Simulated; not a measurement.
# FeGe2 (I4/mcm): a series of runs, part 2 of 2

Earlier steps stand in the parts before.

### 4 Single point, PBE, collinear spin, ferromagnetic start (strained by -1 %)

File input.yaml:

```yaml
crystal:
  lattice:
    - [-2.9743543464, 2.9743543464, 2.45140301]
    - [2.9743543464, -2.9743543464, 2.45140301]
    - [2.9447587808, 2.9447587808, -2.45140301]
  atoms:
    - { symbol: Ge, position: [0.84510739, 0.34510739, 0.19021478] }
    - { symbol: Ge, position: [0.65489261, 0.84510739, 0.5] }
    - { symbol: Ge, position: [0.34510739, 0.15489261, 0.5] }
    - { symbol: Ge, position: [0.15489261, 0.65489261, 0.80978522] }
    - { symbol: Fe, position: [0.25, 0.25, 0.0], spin: 3.0 }
    - { symbol: Fe, position: [0.75, 0.75, 0.0], spin: 3.0 }
hamiltonian:
  xc: pbe
  pseudopotentials: { kind: paw }
magnetization:
  spin_polarized: true
kpoints:
  mp_grid: { grid: [5, 5, 5] }
scf:
  occupations: { method: fermi_dirac, width: 0.05 }
output:
  forces: true
  stress: true
  eigenvalues: true
  write_density: true
  write_potential: true
  elf: true
  volumetric_format: npy
```

Potentials or basis: built-in PAW.

Started as:

```sh
$ dft run input.yaml --threads 2 --pin off --max-ram 5632MiB --backend cpu --events-out ev --progress --plain --runs-dir out
```

What it wrote:

```text
Warning: RAYON_NUM_THREADS=2 ignored (pool sized by the plan → 2); use --threads N
Engine: dft, x86_64-unknown-linux-gnu
Pseudopotentials: kind: paw
Pseudopotential: Ge, paw, valence charge 14, recommended cutoff 420 eV (normal), Ge.paw
Pseudopotential: Fe, paw, valence charge 16, recommended cutoff 420 eV (normal), Fe.paw
Functional definition: PBE
  parameter kappa = 0.804
  parameter beta = 0.06672455060314922
  exchange = pbe_x(kappa = kappa, mu = beta*pi^2/3)
  correlation = pbe_c(beta = beta)
Crystal: 6 atoms, lattice volume = 85.885 Å³
Basis set: ecut = 420 eV, 1667 PW (Γ), exchange–correlation on 72×72×72 points (8 copies of the dense FFT grid, shifted against one another)
Bands: 57, of which v1, the nominal top of the filled ones, is band 44 counted from 1 (43 counted from 0)
Symmetry: 8 space group operations
Space group: Fmmm (ITA 69), of the structure as read, at distance tolerance 4.4e-5 Å
Magnetic group: BNS 69.521 (UNI 619), of the structure as read, at distance tolerance 4.4e-5 Å
k-points: 27 of 125
Non-local potential: Ge, projectors of the file, l = 0: 2, l = 1: 2, l = 2: 3, l = 3: 1
Non-local potential: Fe, projectors of the file, l = 0: 3, l = 1: 2, l = 2: 3, l = 3: 1
PAW form: soft (Blöchl's): semilocal exchange-correlation on the pseudo side does not see the compensation charge
PAW one-centre angular grid: Ge, 590 points (default); XC on 64 Gauss nodes
PAW one-centre angular grid: Fe, 590 points (default); XC on 64 Gauss nodes
Initial density: superposition of atomic densities (chi_scale 0.1, normalization cell)
[... 32 lines left out ...]
Entropy (-TS):   -0.028310 eV (-4.718 meV/atom)
Fermi energy:    15.195293 eV
--- Per-component energies (eV) ---
  E_band       = -770.893227
  E_kinetic    = 1156.828776
  E_local      = -12702.231562  (includes V_loc(G=0)·N_el)
  E_nonlocal   = 2106.393513
  E_hartree    = 5540.039872
  E_xc         = -542.157777
  E_vxc        = -567.744761  (∫ρ·V_xc dr)
  E_paw        = -10809.335901  (= ΣΔE_a)
  E_vpaw       = -1844.221550  (= ΣTr[D̂ρ^β])
  E_aug_tail   = 0.002741  (compensation charges beyond the density's cutoff)
  E_ewald      = -10890.804287
  E_smearing   = -0.028310  (= −TS)
  E_closure    = 0.000000  (closes the sum)
  Σ components = -26141.292936   (vs F -26141.292936, Δ=0.00e0)
--- Forces (eV/Å), atoms counted from 1 ---
  atom   1  Ge    -0.16258977    -0.16258977     0.00000000
  atom   2  Ge    -0.11703809     0.11703809     0.00000000
  atom   3  Ge     0.11703809    -0.11703809     0.00000000
  atom   4  Ge     0.16258977     0.16258977     0.00000000
  atom   5  Fe    -0.00000000     0.00000000    -0.00000000
  atom   6  Fe     0.00000000     0.00000000     0.00000000
  max |Σ_I F_I| component: 3.82e-17 eV/Å
--- Stress (GPa, compression-positive) ---
        0.041090       0.967599       0.000000
        0.967599       0.041090       0.000000
        0.000000       0.000000       1.907636
  P = ⅓ Tr σ = 0.6633 GPa (6.633 kbar)
--- Band table (eV; the first three rows and the last of 54) ---
  k-point 0 ↑: bands = ["-72.5095", "-72.4731", "-38.9645", "-38.6692", "-38.4727", "-38.4662", "-38.4404", "-38.4339", "-9.6198", "-9.5929", "-9.5919", "-9.5726", "-9.5649", "-9.5639", "-9.5607", "-9.5503", "-9.5326", "-9.5109", "-9.5080", "-9.5048", "-9.4951", "-9.4834", "-9.4818", "-9.4811", "-9.4793", "-9.4470", "-9.4395", "-9.4328", "1.6171", "7.7111", "8.6535", "8.7358", "10.8609", "10.9424", "11.1382", "11.1699", "11.7903", "12.4557", "12.7298", "12.7412", "12.9101", "13.2621", "13.6814", "13.9339", "14.0615", "14.0655", "15.2434", "15.3137", "15.5467", "15.6478", "19.5374", "20.4474", "20.4700", "20.4769", "22.0441", "23.5579", "26.2378"]
  k-point 1 ↑: bands = ["-72.5095", "-72.4731", "-38.9646", "-38.6692", "-38.4727", "-38.4665", "-38.4404", "-38.4338", "-9.6313", "-9.6132", "-9.5937", "-9.5672", "-9.5603", "-9.5585", "-9.5508", "-9.5472", "-9.5174", "-9.5147", "-9.5101", "-9.5100", "-9.4877", "-9.4863", "-9.4862", "-9.4805", "-9.4785", "-9.4480", "-9.4445", "-9.4253", "1.9562", "6.7976", "8.0624", "8.7761", "10.3081", "10.9461", "11.2671", "11.8022", "11.9052", "12.0432", "12.4380", "12.5937", "13.0575", "13.5581", "13.7230", "14.0341", "14.0537", "15.1279", "15.2837", "16.3434", "16.3760", "16.4077", "18.3519", "19.0408", "19.9001", "22.5174", "23.0915", "23.1243", "25.3077"]
  k-point 2 ↑: bands = ["-72.5095", "-72.4731", "-38.9646", "-38.6693", "-38.4726", "-38.4670", "-38.4404", "-38.4336", "-9.6444", "-9.6317", "-9.5941", "-9.5608", "-9.5580", "-9.5518", "-9.5475", "-9.5316", "-9.5314", "-9.5180", "-9.5107", "-9.4994", "-9.4931", "-9.4929", "-9.4770", "-9.4764", "-9.4740", "-9.4532", "-9.4385", "-9.4247", "2.9070", "4.8772", "7.6082", "9.0216", "10.7720", "10.9725", "11.0793", "11.1209", "11.5398", "12.0062", "12.8041", "12.9128", "13.0036", "13.2777", "13.7170", "13.9849", "14.0576", "16.0783", "16.1807", "16.2482", "17.5868", "18.4440", "19.2827", "20.0236", "20.6237", "21.1068", "21.2359", "21.7089", "25.0655"]
  k-point 26 ↓: bands = ["-70.9468", "-70.9088", "-37.2031", "-37.0697", "-37.0691", "-37.0347", "-37.0342", "-36.8845", "-9.6510", "-9.6440", "-9.6276", "-9.5912", "-9.5588", "-9.5500", "-9.5463", "-9.5454", "-9.5338", "-9.5267", "-9.5201", "-9.5049", "-9.4930", "-9.4895", "-9.4870", "-9.4805", "-9.4766", "-9.4731", "-9.4515", "-9.4412", "4.0663", "5.6030", "6.1555", "7.0402", "8.9594", "9.0296", "11.6747", "12.0701", "13.0765", "13.1165", "13.8135", "14.4824", "14.5068", "15.5103", "15.5948", "15.7696", "15.8042", "16.1657", "17.0831", "18.0432", "19.0741", "19.4440", "19.7877", "19.8587", "20.5481", "21.4275", "22.7026", "24.0495", "24.2386"]
```

Run time: 19 s. Hardware: 2 threads of Intel Xeon at 2.70GHz, shared host; peak memory 0.57 GiB.

Results:

```yaml
Free_energy: -26141.2929 eV
Pressure: 0.7 GPa
Largest_force: 0.230 eV/Å
Band_gap_on_the_k_mesh: none (metal or under the smearing width)
Net_moment: 2.43 μB per cell
Absolute_moment: 3.09 μB per cell
Site_moments: Ge -0.04; Fe +1.35 μB
```

Forces in eV/Å, atoms in the order of the input:
```
Ge  -0.163 -0.163  0.000
Ge  -0.117  0.117  0.000
Ge   0.117 -0.117  0.000
Ge   0.163  0.163  0.000
Fe   0.000  0.000  0.000
Fe   0.000  0.000  0.000
```

Stress tensor (GPa, compression positive):
```
0.04 0.97 0.00
0.97 0.04 0.00
0.00 0.00 1.91
```

### 5 Relaxation of cell and atoms, PBE, collinear spin, ferromagnetic start

Changes to input.yaml since step 4:

```diff
@@ -2,5 +2,5 @@
   lattice:
-    - [-2.9743543464, 2.9743543464, 2.45140301]
-    - [2.9743543464, -2.9743543464, 2.45140301]
-    - [2.9447587808, 2.9447587808, -2.45140301]
+    - [-2.9595565636, 2.9595565636, 2.45140301]
+    - [2.9595565636, -2.9595565636, 2.45140301]
+    - [2.9595565636, 2.9595565636, -2.45140301]
   atoms:
@@ -29 +29,5 @@
   volumetric_format: npy
+relax:
+  f_tol: 0.01
+  max_steps: 40
+  cell: { stress_tol: 0.05 }
```

Started as:

```sh
$ dft run input.yaml --threads 2 --pin off --max-ram 5632MiB --backend cpu --events-out ev --progress --plain --runs-dir out
```

Wall time 63 s (2 threads of Intel Xeon at 2.70GHz, shared host); peak memory 0.54 GiB.

Results (log left out):

- Free energy: -26141.3065 eV
- Relaxed volume: 14.36 Å³/atom
- Relaxed cell: a = 4.852 Å, b = 4.852 Å, c = 4.852 Å, α = 105.02°, β = 105.02°, γ = 118.79°
- Space group after relaxing (to 0.05 Å): I4/mcm (No. 140)
- Energy gained by relaxing: 1.8 meV/atom
- Ionic steps: 5
- Pressure after relaxing: 0.0 GPa
- Band gap on the k mesh: none (metal or under the smearing width)
- Net moment: 2.33 μB per cell
- Absolute moment: 2.98 μB per cell
- Site moments: Ge -0.04; Fe +1.31 μB

The path:
| step | energy change (eV) | largest force (eV/Å) | volume (Å³) |
| --- | --- | --- | --- |
| 1 | 0.0000 | 0.1971 | 85.89 |
| 2 | -0.0106 | 0.0007 | 86.39 |
| 3 | -0.0108 | 0.0022 | 86.22 |
| 4 | -0.0108 | 0.0003 | 86.17 |
| 5 | -0.0110 | 0.0003 | 86.17 |

Final structure:
```
CELL_PARAMETERS angstrom
-2.95311 2.95311 2.47024
2.95311 -2.95311 2.47024
2.95311 2.95311 -2.47024
ATOMIC_POSITIONS crystal
Ge 0.84295 0.34295 0.18590
Ge 0.65705 0.84295 0.50000
Ge 0.34295 0.15705 0.50000
Ge 0.15705 0.65705 0.81410
Fe 0.25000 0.25000 0.00000
Fe 0.75000 0.75000 0.00000
```

Levels at points of the mesh, in eV from the Fermi level:
Spin up:
```csv
k point,band 42,band 43,band 44,band 45,band 46,band 47,band 48,band 49
"(0.00, 0.00, 0.00)",-2.04,-1.48,-1.25,-1.12,-1.12,0.11,0.11,0.50
```
Spin down:
```csv
k point,band 40,band 41,band 42,band 43,band 44,band 45,band 46,band 47
"(0.00, 0.00, 0.00)",-2.05,-2.00,-1.72,-0.55,-0.41,0.66,0.66,1.14
```

Caveat: the plane-wave basis is chosen anew once the cell has moved, so the energies of steps on either side of that aren't comparable.

### 6 Summary

```tsv
task	cell	gap on the mesh (eV)	pressure (GPa)	moment (μB)	largest force (eV/Å)
single point	strained by +2 %	none	0.7	2.44	0.26
single point	strained by +4 %	none	1.0	2.46	0.34
single point	strained by -1 %	none	0.7	2.43	0.23
relaxation of cell and atoms	relaxed	none	0.0	2.33	-
```

Alike in all rows: level PBE; potentials or basis built-in PAW; spin collinear, ferromagnetic start; k mesh 5 × 5 × 5; cutoff (eV) 420; smearing fermi-dirac 0.05 eV.

Caveats: the plane-wave basis is chosen anew once the cell has moved, so the energies of steps on either side of that aren't comparable (some runs).

Total energies depend on the potentials used, so only differences within one code and one set of settings carry meaning.
